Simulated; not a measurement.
# TiCo$_{3}$ (Pm-3m)

Theory: DFT PBE, scalar-relativistic, plane waves, PAW.

Settings: cutoff 420 eV, Γ-centred mesh 12×12×12 on the computed 4-atom cell, Gaussian smearing of 0.10 eV; collinear spin from starting moments -0.43 1.22 1.22 1.22 μB.

The structure is relaxed at this level of theory with its symmetry kept. Whether it is the stable form of this composition wasn't checked.

```cif
data_structure
_symmetry_space_group_name_H-M 'P 1'
_symmetry_Int_Tables_number 1
_cell_length_a 3.6047
_cell_length_b 3.6047
_cell_length_c 3.6047
_cell_angle_alpha 90.000
_cell_angle_beta 90.000
_cell_angle_gamma 90.000
_cell_volume 46.84
loop_
_atom_site_label
_atom_site_type_symbol
_atom_site_fract_x
_atom_site_fract_y
_atom_site_fract_z
_atom_site_occupancy
Ti1 Ti 0.00000 0.00000 0.00000 1
Co1 Co 0.00000 0.50000 0.50000 1
Co2 Co 0.50000 0.00000 0.50000 1
Co3 Co 0.50000 0.50000 0.00000 1
```

* Space group: Pm-3m (No. 221)
* Volume per atom: 11.71 Å³
* Formation energy from the elements' standard states (uncorrected): -0.261 eV/atom
* Kohn–Sham band gap: none (metal)
* Density of states at the Fermi level: 4.59 states/eV per cell
* Löwdin character within 0.5 eV of the Fermi level: Co 3d 86 %, Ti 3d 7 %
* Bader charges (e): Ti (1 in the cell) 1.28, Co (3 in the cell) -0.43
* Total moment: 2.68 μB per cell
* Site moments (μB; atoms counted from 1 over the whole cell): Ti (atom 1) -0.39, Co (atom 2) 1.11, Co (atom 3) 1.11, Co (atom 4) 1.11

Only this magnetic start was tried.

Cost: 11 of the runs behind this (inputs of 2 to 4 atoms) needed 5.6 s to 2.7 min of wall time each (median 55 s), on 1 to 4 threads of AMD EPYC (Zen 3) or AMD EPYC 7R43 (Zen 3), where recorded. For example: PBE single point (7 runs), 53 s to 2.7 min each on one thread; PBE cell relaxation, 2.1 min on one thread. This isn't a like-for-like benchmark. Some hosts were shared, and the program was a development build.
